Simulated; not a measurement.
NbB₂: competing structures

Computed with DFT PBE, scalar-relativistic, plane waves, PAW. All cells share a 420 eV cutoff and Γ-centred k meshes spaced at most 0.3 Å⁻¹ (0.19 for metals, 2π included).

Temperature and zero-point effects are left out. Only the structures computed here compete, so a lower one can exist. For metals, differences of a few meV/atom aren't resolved. No run is spin-polarised.

```csv
#,started from,space group,atoms,V (Å³/atom),ΔE (meV/atom),gap on mesh (eV)
1,database cell,P6/mmm (No. 191),3,9.3,0,0.00
2,a random cell,P4_2/mcm (No. 132),6,11.6,1211,0.00
```

The lowest structure: Space group P6/mmm (No. 191), hexagonal, a = 3.108 Å, c = 3.329 Å. Nb is coordinated by 12 B at 2.45 Å; B is coordinated by 3 B at 1.79 Å. Its energy against the elements is -0.73 eV/atom. The zero of energy is the lowest elemental structures computed at the same level; no fitted shifts are applied.

```cif
data_structure
_symmetry_space_group_name_H-M 'P6/mmm'
_symmetry_Int_Tables_number 191
_cell_length_a 3.1081
_cell_length_b 3.1081
_cell_length_c 3.3290
_cell_angle_alpha 90.000
_cell_angle_beta 90.000
_cell_angle_gamma 120.000
_cell_volume 27.85
loop_
_atom_site_label
_atom_site_type_symbol
_atom_site_symmetry_multiplicity
_atom_site_Wyckoff_symbol
_atom_site_fract_x
_atom_site_fract_y
_atom_site_fract_z
_atom_site_occupancy
Nb1 Nb 1 a 0.00000 0.00000 0.00000 1
B1 B 2 d 0.33333 0.66667 0.50000 1
```

The second: Space group P4_2/mcm (No. 132), tetragonal, a = 3.245 Å, c = 6.608 Å. Around Nb lie 4 B at 2.23 Å; B is coordinated by 1 B at 1.58 Å.

Cost: 9 of the runs behind this took 0.82 s to 2 min of wall time each (median 14 s), on 1 to 8 threads of various Arm Neoverse and Intel Xeon processors (where recorded). Launch command of the longest: `dft run input.yaml --threads 1 --pin off --max-ram 2560MiB --backend cpu --events-out ev --progress --plain --runs-dir out`. Some hosts were shared with other jobs. The program was a development build.
